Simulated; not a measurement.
The system is PtS2.

```
Pt S
1.0
     3.54320    0.00000    0.00000
    -1.77160    3.06850    0.00000
     0.00000    0.00000    5.03880
Pt S
1 2
Direct
  0.00000 0.00000 0.00000
  0.66667 0.33333 0.77300
  0.33333 0.66667 0.22700
```

| Property | Result |
| --- | --- |
| Program | unnamed code |
| Task | relaxation of cell and atoms |
| Functional | PBE |
| Potentials or basis | built-in PAW |
| Cutoff | 420 eV (not typed: the program's choice for these potentials) |
| k mesh | 9 × 9 × 5 |
| Occupations | fermi-dirac, width 0.05 eV |
| Spin | no spin polarisation |

At the start: volume 18.26 Å³/atom.

**Question.** How do energy, volume and symmetry change on relaxing?

**Answer.** It ends after 18 steps and the volume is 23.99 Å³/atom (+31.4 %); space group P-3m1 (No. 164, to 0.05 Å).

Step by step:
```
step  energy change (eV)  largest force (eV/Å)  volume (Å³)
   1              0.0000                1.2565        54.78
   2             -0.1661                0.0658        59.59
   3             -0.1766                0.0429        60.76
   4             -0.1848                0.0830        63.20
   5             -0.1853                0.0256        63.54
   6             -0.1856                0.0005        63.61
   7             -0.1925                0.0030        63.61
   8             -0.1958                0.0027        64.93
   9             -0.1994                0.0304        67.47
  10             -0.1999                0.0049        68.50
  11             -0.1998                0.0114        69.36
  12             -0.1998                0.0017        69.23
  13             -0.2015                0.0025        69.23
  14             -0.2018                0.0024        70.06
  15             -0.2018                0.0145        71.70
  16             -0.2018                0.0003        71.77
  17             -0.2017                0.0003        71.97
  18             -0.2022                0.0001        71.97
```

Final structure:
```cif
data_structure
_symmetry_space_group_name_H-M 'P 1'
_symmetry_Int_Tables_number 1
_cell_length_a 3.5768
_cell_length_b 3.5768
_cell_length_c 6.4956
_cell_angle_alpha 90.000
_cell_angle_beta 90.000
_cell_angle_gamma 120.000
_cell_volume 71.97
loop_
_atom_site_label
_atom_site_type_symbol
_atom_site_fract_x
_atom_site_fract_y
_atom_site_fract_z
_atom_site_occupancy
Pt1 Pt 0.00000 0.00000 0.00000 1
S1 S 0.66667 0.33333 0.81102 1
S2 S 0.33333 0.66667 0.18898 1
```

Caveat: the volume moved by over 15 %; the plane-wave basis is chosen anew once the cell has moved, so the energies of steps on either side of that aren't comparable; this functional lacks dispersion, which binds the layers, so the pressure and a relaxed spacing across them are unreliable, and here the layers came unbound; the volume moved by +31 % from the deposited cell, more than functionals usually miss.

Run time: the PBE cell relaxation behind this (3 atoms in its input) took 37 s of wall time on 2 threads of Arm Neoverse V1, with a peak memory of 0.38 GiB. The command was `dft run input.yaml --threads 2 --pin off --max-ram 5632MiB --backend cpu --events-out ev --progress --plain --runs-dir out`. The host was shared, and the program was a development build.
